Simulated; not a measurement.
# How far is PAW off for NbN?

```
Nb N
1.0
     2.98665    0.00000    0.00000
    -1.49333    2.58652    0.00000
     0.00000    0.00000    5.57468
Nb N
2 2
Cartesian
  0.0000 1.7243 1.3937
  1.4933 0.8622 4.1810
  0.0000 0.0000 0.0000
  0.0000 0.0000 2.7873
```

Atom numbers follow the list: Nb1, Nb2, N3, N4.

The geometry is COD entry 1539168, unchecked; take it as a test cell. The listed cell was then made from it by scaling, straining or moving an atom.

All numbers are computed: DFT, LDA, PAW with the program's default frozen-core files, scalar-relativistic; DFT, LDA, all-electron LAPW, scalar-relativistic.

For PAW: a Γ-centred 13×13×6 k mesh, Fermi–Dirac smearing of 0.03 eV, cutoff 420 eV, no spin polarisation; the PAW files were made with PBE, and the program remakes their frozen cores for this functional. LAPW targets a basis error of 0.5 meV/atom. The runs share mesh, smearing and spin set-up. Plane-wave (PAW) pressures include the program's estimate of the Pulay term.

Stress and pressure are positive in compression.

The change that made this cell: volume scaled by 1.02.

PAW results:

| quantity | PAW |
| --- | --- |
| pressure (GPa) | -15.49 |
| stress xx (GPa) | -15.11 |
| stress zz (GPa) | -16.26 |

Task: What does LAPW (all electrons) give for the same quantities?

Result: 
| quantity | LAPW |
| --- | --- |
| pressure (GPa) | -15.45 |
| stress xx (GPa) | -15.05 |
| stress zz (GPa) | -16.25 |

Of two timed runs behind this (inputs of 4 atoms), the shorter needed 6.9 s of wall time and the longer 1.8 min, on one thread of Intel Xeon Platinum 8259CL (Skylake/Cascade Lake). Launch command: `dft run input.yaml --threads 1 --pin off --max-ram 4096MiB --backend cpu --events-out ev --progress --plain --runs-dir out`. The hosts were shared, so the times are rough. The program was a development build.
